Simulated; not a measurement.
# LuN (rocksalt structure): what the numbers say

**What was measured.** A cell as deposited of cubic LuN (space group Fm-3m), temperature not stated, from the Crystallography Open Database (1963), has a = 4.766 Å and 13.53 Å³/atom.

The computed numbers are results of PBE, scalar-relativistic (no spin polarisation) in a plane-wave PAW code at 420 eV, Γ-centred 12×12×12 mesh, 0.05 eV Gaussian smearing. The datasets are the program's generated set soft_2.

The start was a prototype's sites filled with these elements; the Crystallography Open Database holds the compound in this structure.

The relaxed structure (symmetry read at 0.01 Å). The structure is cubic, space group Fm-3m (No. 225). The conventional cell has a = 4.762 Å, b = 4.762 Å, c = 4.762 Å, α = 90.00°, β = 90.00°, γ = 90.00°. Lu (site symmetry m-3m) has 6 N at 2.38 Å as nearest neighbours. N (site symmetry m-3m) has 6 Lu at 2.38 Å as nearest neighbours. (Neighbours are counted to 15 % beyond the shortest distance.)

Results at this level of theory:

| Property | Result |
| --- | --- |
| Volume | 13.50 Å³/atom |
| Band gap | zero (semimetal) |
| Density of states at the Fermi level | about 0.008 states/(eV·atom) (so small a value isn't resolved on this mesh) |
| Bader charges | Lu 1.86; N -1.86 e |
| f electrons (orthogonalised atomic orbitals) | Lu 13.98 |
| Formation energy from the elements (0 K, uncorrected) | -1.76 eV/atom |
| Bulk modulus (Birch–Murnaghan) | 171 GPa |
| Pressure derivative B0′ | 4.2 |

Task: Should it be a metal or an insulator?

Result: Formal charges Lu³⁺, N³⁻ balance and leave closed shells on every ion, yet the run finds no gap: the anions' valence bands overlap the cations' empty bands by 0.1 eV on the mesh. Semilocal functionals make gaps too small, by up to about 1 eV in such compounds, so the real crystal may have a narrow gap or be a semimetal.

Bader charges against formal ones: Lu +1.86 (+3), N −1.86 (−3). The cations give up 62 % of the formal charge; Bader charges stay under formal ones because the anions' density reaches into the cations' basins, the more so the higher the formal charge and the softer the anion.

Task: How stiff is it, in energy terms?

Result: B0·V0 = 170.7 GPa × 13.50 Å³ = 14.38 eV/atom sets the scale: near the minimum ΔE ≈ ½ B0 V0 x², with x = V/V0 − 1, and a pressure of 1.7 GPa squeezes the volume by about 1 %. At the ends of the curve: x = −5.5 % predicts 21.8 meV/atom and the run gives 24.0; x = +10.0 % predicts 71.9 meV/atom and the run gives 61.0. The lopsidedness is anharmonic: atoms resist being pushed together more than being pulled apart.

**Comparison.** The computed cell (4.762 Å, 13.50 Å³/atom) differs from the database's by −0.3 % in volume, about −0.1 % in length. Agreement this close is partly luck: the calculation is for a static lattice, the crystal has zero-point motion and thermal expansion.

No spin–orbit coupling, a notable omission for heavy elements.

Time and hardware: 8 of the runs behind this (PBE single point; inputs of 2 atoms) took 0.78 to 5.8 s of wall time each (median 0.86 s), on 2 threads of Intel Xeon 6975P-C (Granite Rapids). Launch command: `dft run input.yaml --threads 2 --pin off --max-ram 3072MiB --backend cpu --events-out ev --progress --plain --runs-dir out`. The hosts were shared with other jobs. The program was a development build.
